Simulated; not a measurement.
## Al2O3: one atom moved along a line

Theory: DFT PBE, scalar-relativistic, plane waves, PAW. Settings: plane waves to 420 eV, k-mesh 6×6×6 (Γ-centred), Gaussian smearing 0.05 eV. No spin polarisation. Energies are free energies at this smearing, counted from the undisturbed cell; pressure is positive in compression.

The undisturbed cell (relaxed at this level):

```xyz
10
Lattice="2.4044 1.3882 4.3745 -2.4044 1.3882 4.3745 0.0000 -2.7763 4.3745" Properties=species:S:1:pos:R:3 pbc="T T T"
Al    0.0000    0.0000   11.1831
Al    0.0000    0.0000    8.5021
Al    0.0000    0.0000    1.9403
Al    0.0000    0.0000    4.6214
O    -0.9320   -1.3882    5.4681
O     1.6682   -0.1131    5.4681
O    -0.7362    1.5012    5.4681
O     0.9320    1.3882    7.6553
O    -1.6682    0.1131    7.6553
O     0.7362   -1.5012    7.6553
```

Atom 1 (Al) is moved by x along the Cartesian unit vector (0.497, -0.741, 0.452); the cell and all other atoms stay fixed.

| x (Å) | ΔE (meV/cell) | force along x on the moved atoms (eV/Å) | pressure (GPa) | gap on the mesh (eV) |
| --- | --- | --- | --- | --- |
| -0.1000 | 85.4 | 1.69 | 0.4 | 5.80 |
| -0.0667 | 38.4 | 1.14 | 0.2 | 5.82 |
| -0.0333 | 9.7 | 0.58 | 0.1 | 5.84 |
| 0.0000 | 0.0 | 0.00 | 0.0 | 5.85 |
| 0.0167 | 2.5 | -0.30 | 0.0 | 5.84 |
| 0.0333 | 10.1 | -0.62 | 0.1 | 5.83 |
| 0.0500 | 23.1 | -0.94 | 0.1 | 5.81 |
| 0.0667 | 41.7 | -1.29 | 0.2 | 5.78 |
| 0.0833 | 66.0 | -1.64 | 0.3 | 5.76 |
| 0.1000 | 96.6 | -2.02 | 0.5 | 5.73 |

Time and hardware: 10 of the runs behind this (PBE single point; inputs of 10 atoms) took 2.5 to 8.7 s of wall time each (median 7.3 s), on 2 threads of Arm Neoverse V2 or Intel Xeon 6975P-C (Granite Rapids). Launch command: `dft run input.yaml --threads 2 --pin off --max-ram 5120MiB --backend cpu --events-out ev --progress --plain --runs-dir out`. The hosts were shared, and the program was a development build.
